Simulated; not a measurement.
# Ga2Au: enthalpy against pressure

Ga2Au, Fm-3m, a = 6.214 Å. The structure is a Materials Project entry; whether it is the stable form wasn't checked. The program: PBE, PAW, 420 eV, Γ-centred 12×12×12 mesh on 3 atoms, Gaussian smearing 0.10 eV; no spin polarisation. Cell and atoms are relaxed at each pressure, and no other structure is tried, so the rows at high pressure may lie past a change of phase. y is the enthalpy over the state at zero pressure; there V0 = 19.991 Å³/atom. The pressures are the targets, met within 0.07 GPa.

```
P (GPa) y (eV/atom)
   -2.0      -0.2536
    0.0       0.0000
    2.0       0.2457
    5.0       0.6029
   10.0       1.1749
   20.0            ?
   40.0       4.2363
```

Fit y = c1 P + c2 P² + c3 P³ to the other rows, say what c1 and c2 mean, and predict the missing value.

Least squares on the rows shown. y = 0.12458 P − 0.00079511 P² + 8.2084×10⁻⁶ P³. Since dH/dP = V, c1 is V0: 0.12458 eV/GPa × 160.2 = 19.958 Å³ against 19.991; c2 = −V0/(2B0) gives B0 = 78 GPa, where a Birch–Murnaghan fit to the volumes of the same runs (not shown) gives 66 GPa: a cubic over this range folds the higher terms into c2. Above P = −c2/(3 c3) = 32 GPa the cubic's slope, the volume, would rise with pressure, so the form fails there. At P = 20.0 the fit asked for gives 2.2392 eV/atom. The run gave 2.2530 eV/atom, so the fit is 0.0138 eV/atom too low, 0.31 % of the span of the series, against an rms of 0.0008 eV/atom on the fitted rows. With a term in P⁴ added, a fit to the same known rows predicts 2.2694 eV/atom, which misses by about as much or more on the other side: the known rows don't fix the higher terms.

Spin–orbit coupling is left out, which can shift energies with elements as heavy as these.

Cost: 7 of the runs behind this (inputs of 3 atoms) took 10 to 20 s of wall time each (median 11 s), on one thread (processor not recorded). Of these: PBE cell relaxation, 20 s. The program was a development build.
